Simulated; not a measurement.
# MgTe (Fm-3m): notebook

The runs below take MgTe through relaxation of cell and atoms, single point, with BLYP+D3(BJ), BLYP+D4, PBE.

All numbers are computed with an electronic-structure code; they aren't measurements. Logs are shortened: lines on timing, memory, paths and dates and some standing lists are left out, and cuts for length are marked.

## Step 1: Starting point

Symmetry: Fm-3m, No. 225, cubic system. The conventional cell has a = 5.945 Å, b = 5.945 Å, c = 5.945 Å, α = 90.00°, β = 90.00°, γ = 90.00°. Around Te (site symmetry m-3m) lie 6 Mg at 2.97 Å. Mg (site symmetry m-3m) is surrounded by 6 Te at 2.97 Å.

The cell comes from a database or a generator and needn't be the stable form of this composition.

## Step 2: Relaxation of cell and atoms, BLYP+D3(BJ)

File input.yaml:

```yaml
crystal:
  lattice:
    - [0.0, 2.97239522, 2.97239522]
    - [2.97239522, 0.0, 2.97239522]
    - [2.97239522, 2.97239522, 0.0]
  atoms:
    - { symbol: Te, position: [0.5, 0.5, 0.5] }
    - { symbol: Mg, position: [0.0, 0.0, 0.0] }
hamiltonian:
  xc: blyp
  pseudopotentials: { kind: paw }
  dispersion: d3bj
kpoints:
  mp_grid: { grid: [8, 8, 8] }
scf:
  occupations: { method: fermi_dirac, width: 0.05 }
output:
  forces: true
  stress: true
  eigenvalues: true
relax:
  f_tol: 0.01
  max_steps: 40
  cell: { stress_tol: 0.05 }
```

Potentials or basis: built-in PAW.

The run is started by

```
$ dft run input.yaml --threads 2 --pin off --max-ram 5632MiB --backend cpu --events-out ev --progress --plain --runs-dir out
```

What it wrote:

```text
Warning: RAYON_NUM_THREADS=2 ignored (pool sized by the plan → 2); use --threads N
Engine: dft, aarch64-unknown-linux-gnu
Pseudopotentials: kind: paw
Pseudopotential: Te, paw, valence charge 16, recommended cutoff 420 eV (normal), Te.paw
Pseudopotential: Mg, paw, valence charge 10, recommended cutoff 420 eV (normal), Mg.paw
Functional definition: BLYP
  parameter beta = 0.0042
  parameter a = 0.04918
  parameter b = 0.132
  parameter c = 0.2533
  parameter d = 0.349
  exchange = b88_x(beta = beta)
  correlation = lyp_c(a = a, b = b, c = c, d = d)
Crystal: 2 atoms, lattice volume = 52.523 Å³
Basis set: ecut = 420 eV, 965 PW (Γ), exchange–correlation on 60×60×60 points (8 copies of the dense FFT grid, shifted against one another)
Bands: 17, of which v1, the nominal top of the filled ones, is band 13 counted from 1 (12 counted from 0)
Symmetry: 48 space group operations
Space group: Fm-3m (ITA 225), of the structure as read, at distance tolerance 3.7e-5 Å
k-points: 29 of 512
Non-local potential: Te, projectors of the file, l = 0: 2, l = 1: 2, l = 2: 2, l = 3: 2
Non-local potential: Mg, projectors of the file, l = 0: 3, l = 1: 2, l = 2: 1
PAW form: soft (Blöchl's): semilocal exchange-correlation on the pseudo side does not see the compensation charge
PAW frozen core: Te, regenerated for the run's functional, and the local potential with it (the file was generated under x = pbe(κ = 0.804, μ = 0.2195149727645171), c = pbe(β = 0.06672455060314922))
PAW frozen core: Mg, regenerated for the run's functional, and the local potential with it (the file was generated under x = pbe(κ = 0.804, μ = 0.2195149727645171), c = pbe(β = 0.06672455060314922))
PAW one-centre angular grid: Te, 590 points (default); XC on 64 Gauss nodes
PAW one-centre angular grid: Mg, 110 points (default); XC on 64 Gauss nodes
Initial density: superposition of atomic densities (neutral atoms: chi_scale 0, normalization atom), corrected by the library's trained network
Initial wavefunctions: pseudopotential atomic-orbital guess
Functional: x = b88, c = lyp
SCF iter   1: F=—  HF=-8927.515090 eV  |F-HF|=—  |Δ(HF+E_count)|=         —  Δρ=4.19e-3  dr2=1.33e-2  ethr=1.77e-3  ⟨swp⟩=6.0  Hψ=2619  notcnv=0
preconditioner: auto → none  [insulator: Δε(μ)=0.578 eV  Ē_g=9.677 eV  σ=0.050 eV  W_gap=0.99  n_scr=14 (ndim 8)  ℏωp=14.5 eV  f_vac=0.000  D(μ)=0.00/eV (n_scr^D=0)  ε∞_Penn≈3.2]
SCF iter   2: F=—  HF=-8927.510357 eV  |F-HF|=—  |Δ(HF+E_count)|=   4.73e-3  Δρ=1.60e-3  dr2=8.73e-4  ethr=5.10e-5  ⟨swp⟩=2.0  Hψ=1095  notcnv=0
SCF iter   3: F=—  HF=-8927.510003 eV  |F-HF|=—  |Δ(HF+E_count)|=   3.54e-4  Δρ=6.05e-4  dr2=1.60e-4  ethr=3.36e-6  ⟨swp⟩=2.0  Hψ=748  notcnv=0
SCF iter   4: F=—  HF=-8927.509984 eV  |F-HF|=—  |Δ(HF+E_count)|=   1.88e-5  Δρ=5.97e-5  dr2=2.20e-6  ethr=6.17e-7  ⟨swp⟩=2.9  Hψ=875  notcnv=0
SCF iter   5: F=—  HF=-8927.509980 eV  |F-HF|=—  |Δ(HF+E_count)|=   4.54e-6  Δρ=1.81e-5  dr2=7.79e-8  ethr=8.47e-9  ⟨swp⟩=2.0  Hψ=841  notcnv=0
SCF iter   6: F=-8927.509980 eV  HF=-8927.509980 eV  |F-HF|=2.78e-8  |Δ(HF+E_count)|=   7.77e-8  Δρ=4.97e-6  dr2=7.44e-9  ethr=2.99e-10  ⟨swp⟩=3.0  Hψ=2036  notcnv=0
SCF 1 converged in 6 iterations: F = -8927.509980 eV  dr2 = 7.44e-9
relax step   1: F+E_penalty+E_count = -8927.50997982 eV  Δ(F+E_penalty+E_count) = +0.000e0 eV  max|allowed force component| = 1.824e-29 eV/Å  Δτ_max = 0.0000 Å  P = -2.711 GPa  Ω = 52.523 Å³  (6 SCF iters, dr2 threshold 1.00e-7 eV, accepted)
Crystal: 2 atoms, lattice volume = 48.704 Å³
Basis set: ecut = 420 eV, 941 PW (Γ), exchange–correlation on 60×60×60 points (8 copies of the dense FFT grid, shifted against one another)
Initial density: handed on by an earlier stage of this run
Initial wavefunctions: those handed on with the density
iter 1 solved again at ethr=8.01e-6 eV; its pass at ethr=3.10e-3 eV (dr2=2.08e-3 eV) is discarded
SCF iter   1: F=—  HF=-8927.533235 eV  |F-HF|=—  |Δ(HF+E_count)|=         —  Δρ=1.89e-3  dr2=2.19e-3  ethr=8.01e-6  ⟨swp⟩=2.8  Hψ=3525  notcnv=0
preconditioner: auto → none  [insulator: Δε(μ)=0.541 eV  Ē_g=10.019 eV  σ=0.050 eV  W_gap=0.99  n_scr=14 (ndim 8)  ℏωp=15.0 eV  f_vac=0.000  D(μ)=0.00/eV (n_scr^D=0)  ε∞_Penn≈3.3]
SCF iter   2: F=—  HF=-8927.532530 eV  |F-HF|=—  |Δ(HF+E_count)|=   7.04e-4  Δρ=8.97e-4  dr2=3.81e-4  ethr=8.01e-6  ⟨swp⟩=2.0  Hψ=939  notcnv=0
SCF iter   3: F=—  HF=-8927.532546 eV  |F-HF|=—  |Δ(HF+E_count)|=   1.57e-5  Δρ=2.48e-4  dr2=2.37e-5  ethr=1.47e-6  ⟨swp⟩=2.0  Hψ=609  notcnv=0
SCF iter   4: F=—  HF=-8927.532548 eV  |F-HF|=—  |Δ(HF+E_count)|=   2.26e-6  Δρ=4.09e-5  dr2=7.58e-7  ethr=9.13e-8  ⟨swp⟩=2.3  Hψ=739  notcnv=0
SCF iter   5: F=-8927.532549 eV  HF=-8927.532549 eV  |F-HF|=4.78e-8  |Δ(HF+E_count)|=   4.48e-7  Δρ=1.10e-5  dr2=4.01e-8  ethr=7.69e-10  ⟨swp⟩=7.0  Hψ=2655  notcnv=0
SCF 2 converged in 5 iterations: F = -8927.532549 eV  dr2 = 4.01e-8
relax step   2: F+E_penalty+E_count = -8927.53254879 eV  Δ(F+E_penalty+E_count) = -2.257e-2 eV  max|allowed force component| = 1.141e-29 eV/Å  Δτ_max = 0.0000 Å  P = +1.112 GPa  Ω = 48.704 Å³  energy of the carried Pulay correction = +4.615e-4 eV  (5 SCF iters, dr2 threshold 2.00e-7 eV, accepted)
Crystal: 2 atoms, lattice volume = 49.756 Å³
iter 1 solved again at ethr=6.07e-7 eV; its pass at ethr=3.10e-3 eV (dr2=1.58e-4 eV) is discarded
SCF iter   1: F=—  HF=-8927.535735 eV  |F-HF|=—  |Δ(HF+E_count)|=         —  Δρ=5.43e-4  dr2=1.90e-4  ethr=6.07e-7  ⟨swp⟩=2.9  Hψ=3570  notcnv=0
preconditioner: auto → none  [insulator: Δε(μ)=0.569 eV  Ē_g=9.927 eV  σ=0.050 eV  W_gap=0.99  n_scr=14 (ndim 8)  ℏωp=14.9 eV  f_vac=0.000  D(μ)=0.00/eV (n_scr^D=0)  ε∞_Penn≈3.2]
SCF iter   2: F=—  HF=-8927.535670 eV  |F-HF|=—  |Δ(HF+E_count)|=   6.45e-5  Δρ=2.58e-4  dr2=3.34e-5  ethr=6.07e-7  ⟨swp⟩=2.0  Hψ=831  notcnv=0
SCF iter   3: F=—  HF=-8927.535671 eV  |F-HF|=—  |Δ(HF+E_count)|=   7.68e-7  Δρ=7.29e-5  dr2=2.20e-6  ethr=1.29e-7  ⟨swp⟩=2.0  Hψ=609  notcnv=0
SCF iter   4: F=-8927.535671 eV  HF=-8927.535671 eV  |F-HF|=2.91e-8  |Δ(HF+E_count)|=   3.93e-7  Δρ=1.20e-5  dr2=6.63e-8  ethr=7.69e-10  ⟨swp⟩=5.3  Hψ=2749  notcnv=0
SCF 3 converged in 4 iterations: F = -8927.535671 eV  dr2 = 6.63e-8
relax step   3: F+E_penalty+E_count = -8927.53567139 eV  Δ(F+E_penalty+E_count) = -3.123e-3 eV  max|allowed force component| = 1.075e-29 eV/Å  Δτ_max = 0.0000 Å  P = -0.099 GPa  Ω = 49.756 Å³  energy of the carried Pulay correction = +3.309e-4 eV  (4 SCF iters, dr2 threshold 2.00e-7 eV, accepted)
Crystal: 2 atoms, lattice volume = 49.668 Å³
iter 1 solved again at ethr=4.30e-9 eV; its pass at ethr=3.10e-3 eV (dr2=1.12e-6 eV) is discarded
SCF iter   1: F=—  HF=-8927.535715 eV  |F-HF|=—  |Δ(HF+E_count)|=         —  Δρ=4.16e-5  dr2=1.33e-6  ethr=4.30e-9  ⟨swp⟩=3.0  Hψ=3292  notcnv=0
preconditioner: auto → none  [insulator: Δε(μ)=0.559 eV  Ē_g=9.931 eV  σ=0.050 eV  W_gap=0.99  n_scr=14 (ndim 8)  ℏωp=14.9 eV  f_vac=0.000  D(μ)=0.00/eV (n_scr^D=0)  ε∞_Penn≈3.3]
SCF iter   2: F=—  HF=-8927.535710 eV  |F-HF|=—  |Δ(HF+E_count)|=   4.64e-6  Δρ=1.82e-5  dr2=1.84e-7  ethr=4.30e-9  ⟨swp⟩=2.0  Hψ=839  notcnv=0
SCF iter   3: F=-8927.535710 eV  HF=-8927.535710 eV  |F-HF|=3.63e-9  |Δ(HF+E_count)|=   4.19e-8  Δρ=6.03e-6  dr2=1.50e-8  ethr=9.49e-11  ⟨swp⟩=3.6  Hψ=2078  notcnv=0
SCF 4 converged in 3 iterations: F = -8927.535710 eV  dr2 = 1.50e-8
relax step   4: F+E_penalty+E_count = -8927.53571034 eV  Δ(F+E_penalty+E_count) = -3.895e-5 eV  max|allowed force component| = 7.659e-30 eV/Å  Δτ_max = 0.0000 Å  P = -0.003 GPa  Ω = 49.668 Å³  energy of the carried Pulay correction = +3.417e-4 eV  (3 SCF iters, dr2 threshold 2.47e-8 eV, accepted)
Initial wavefunctions: pseudopotential atomic-orbital guess (no wavefunctions were taken with the density)
iter 1 solved again at ethr=5.63e-7 eV; its pass at ethr=3.10e-3 eV (dr2=1.46e-4 eV) is discarded
SCF iter   1: F=—  HF=-8927.535388 eV  |F-HF|=—  |Δ(HF+E_count)|=         —  Δρ=4.02e-5  dr2=1.30e-7  ethr=5.63e-7  ⟨swp⟩=3.0  Hψ=3910  notcnv=0
eigensolver tolerance schedule: the retry pair's looser diagonalisation over-reported the residual by 1124.87 of it (diagonalisation noise at 0.26 of the residual, at the tolerance the schedule requests for it); recorded, not acted on — ethr = c·dr2/N_el stays at c = 1.0e-1
preconditioner: auto → none  [insulator: Δε(μ)=0.560 eV  Ē_g=9.932 eV  σ=0.050 eV  W_gap=0.99  n_scr=14 (ndim 8)  ℏωp=14.9 eV  f_vac=0.000  D(μ)=0.00/eV (n_scr^D=0)  ε∞_Penn≈3.3]
SCF iter   2: F=—  HF=-8927.535381 eV  |F-HF|=—  |Δ(HF+E_count)|=   7.30e-6  Δρ=1.89e-5  dr2=4.34e-8  ethr=5.00e-10  ⟨swp⟩=3.2  Hψ=1104  notcnv=0
SCF iter   3: F=—  HF=-8927.535381 eV  |F-HF|=—  |Δ(HF+E_count)|=   5.14e-8  Δρ=4.80e-6  dr2=7.88e-9  ethr=1.67e-10  ⟨swp⟩=2.0  Hψ=609  notcnv=0
SCF iter   4: F=—  HF=-8927.535381 eV  |F-HF|=—  |Δ(HF+E_count)|=  3.38e-10  Δρ=1.28e-6  dr2=3.82e-10  ethr=3.03e-11  ⟨swp⟩=2.0  Hψ=754  notcnv=0
SCF iter   5: F=-8927.535381 eV  HF=-8927.535381 eV  |F-HF|=7.28e-12  |Δ(HF+E_count)|=  2.95e-10  Δρ=1.04e-7  dr2=1.06e-11  ethr=1.00e-12  ⟨swp⟩=5.1  Hψ=2608  notcnv=0
SCF 5 converged in 5 iterations: F = -8927.535381 eV  dr2 = 1.06e-11
relax step   5: F+E_penalty+E_count = -8927.53538063 eV  Δ(F+E_penalty+E_count) = +3.297e-4 eV  max|allowed force component| = 9.171e-30 eV/Å  Δτ_max = 0.0000 Å  P = -0.005 GPa  Ω = 49.668 Å³  stress off target by 4.87e-3 GPa  SCF on the basis re-selected at this cell (its energy is not comparable with the rows above)  (5 SCF iters)
basis re-selected at this cell: Δ(F+E_penalty+E_count) = +3.297e-4 eV, ΔP = -0.002 GPa vs the last step (what re-selecting the basis moved, of the pressure what is left beyond the Pulay correction that the steps carried, after the strain that the cell walked since its last selection, with what the two solves' SCF thresholds leave and, on support functions, any second-order correction that the steps lacked; it is no measure of the basis error at this ecutwfc). This SCF's stress stands 4.87e-3 GPa from its target on what of the cell is left free (relax.cell.stress_tol is 5.00e-2 GPa) and its largest allowed force component is 9.17e-30 eV/Å (relax.f_tol is 1.00e-2 eV/Å): within both
SCF converged after 5 iterations
Free energy (F): -8927.535381 eV
Harris-Foulkes:  -8927.535381 eV  (|F-HF|=7.28e-12)
Internal energy: -8927.535321 eV  (E = F + TS)
E sigma→0 (E₀):  -8927.535351 eV
Entropy (-TS):   -0.000059 eV (-0.030 meV/atom)
Fermi energy:    9.125205 eV
--- Per-component energies (eV) ---
  E_band       = -574.008579
  E_kinetic    = 260.245334
  E_local      = -2715.068789  (includes V_loc(G=0)·N_el)
  E_nonlocal   = -219.820480
  E_hartree    = 1324.470137
  E_xc         = -152.285421
  E_vxc        = -140.093230  (∫ρ·V_xc dr)
  E_paw        = -4978.904407  (= ΣΔE_a)
  E_vpaw       = -408.211576  (= ΣTr[D̂ρ^β])
  E_aug_tail   = -0.000185  (compensation charges beyond the density's cutoff)
  E_ewald      = -2444.239039
  E_disp       = -1.907115  (pairwise vdW)
  E_core_change = -0.025356  (= ΣΔE_core)
  E_smearing   = -0.000059  (= −TS)
  E_closure    = -0.000000  (closes the sum)
  Σ components = -8927.535381   (vs F -8927.535381, Δ=0.00e0)
--- Forces (eV/Å), atoms counted from 1 ---
  atom   1  Te     0.00000000    -0.00000000     0.00000000
  atom   2  Mg    -0.00000000    -0.00000000    -0.00000000
  max |Σ_I F_I| component: 1.74e-29 eV/Å
--- Stress (GPa, compression-positive) ---
       -0.004872      -0.000000      -0.000000
       -0.000000      -0.004872      -0.000000
       -0.000000      -0.000000      -0.004872
  P = ⅓ Tr σ = -0.0049 GPa (-0.049 kbar)
--- Band table (eV; the first three rows and the last of 29) ---
  k-point 0: bands = ["-67.5041", "-34.4486", "-34.4486", "-34.4486", "-26.8033", "-26.8033", "-26.7890", "-26.7890", "-26.7890", "-2.9022", "8.8112", "8.8112", "8.8112", "11.4975", "15.0525", "15.0525", "15.0525"]
  k-point 1: bands = ["-67.5041", "-34.4488", "-34.4486", "-34.4486", "-26.8032", "-26.8032", "-26.7888", "-26.7887", "-26.7887", "-2.7639", "7.6061", "8.7142", "8.7142", "12.3420", "14.9517", "15.2230", "15.2230"]
  k-point 2: bands = ["-67.5041", "-34.4492", "-34.4488", "-34.4488", "-26.8030", "-26.8030", "-26.7885", "-26.7880", "-26.7880", "-2.3854", "5.7968", "8.5071", "8.5071", "12.6474", "14.4039", "14.4039", "15.6930"]
  k-point 28: bands = ["-67.5040", "-34.4494", "-34.4494", "-34.4492", "-26.8039", "-26.8020", "-26.7876", "-26.7876", "-26.7852", "-1.2626", "5.4727", "5.4727", "5.9731", "12.2461", "14.3819", "15.5675", "15.5675"]
--- Relaxed structure (4 steps of the walk, 4 accepted, 1 SCFs on fresh bases) ---
  F+E_penalty+E_count = -8927.53538063 eV   max|allowed force component| = 9.171e-30 eV/Å   (the final SCF, on the basis selected at the relaxed cell)
  cell:  # Å, volume = 49.6682 Å³
    - [-1.6814727708555446e-33, 2.917536228143353, 2.917536228143353]
    - [2.917536228143353, -9.681206862501623e-34, 2.917536228143353]
    - [2.917536228143353, 2.917536228143353, -1.1209818472370297e-33]
  atoms:
    - { symbol: Te, position: [0.5, 0.5, 0.5] }
    - { symbol: Mg, position: [9.449106285345319e-36, -1.4848595591222556e-35, -2.0248084897111456e-35] }
```

Run time: 4.5 s. Hardware: 2 threads of Arm Neoverse V1, shared host; peak memory 0.32 GiB.

What came out:

| Quantity | Value |
| --- | --- |
| Free energy | -8927.5354 eV |
| Relaxed volume | 24.83 Å³/atom |
| Relaxed cell | a = 4.126 Å, b = 4.126 Å, c = 4.126 Å, α = 60.00°, β = 60.00°, γ = 60.00° |
| Space group after relaxing (to 0.05 Å) | Fm-3m (No. 225) |
| Energy gained by relaxing | 12.7 meV/atom |
| Ionic steps | 5 |
| Pressure after relaxing | 0.0 GPa |
| Band gap on the k mesh | 0.56 eV, indirect (least direct gap 2.45 eV) |

The path:
```csv
step,energy change (eV),largest force (eV/Å),volume (Å³)
1,0.0000,0.0000,52.52
2,-0.0226,0.0000,48.70
3,-0.0257,0.0000,49.76
4,-0.0257,0.0000,49.67
5,-0.0254,0.0000,49.67
```

Final structure:
```
Te Mg
1.0
     0.00000    2.91754    2.91754
     2.91754    0.00000    2.91754
     2.91754    2.91754    0.00000
Te Mg
1 1
Direct
  0.50000 0.50000 0.50000
  0.00000 0.00000 0.00000
```

Caveat: the plane-wave basis is chosen anew once the cell has moved, so the energies of steps on either side of that aren't comparable; spin-orbit coupling is left out, which moves the levels of the heavy elements; the PAW data sets come from PBE, with cores solved anew for the run's functional, which leaves a small shift of forces and pressure. A k mesh can miss the band edges.

(Part 1 of 2 ends here.)
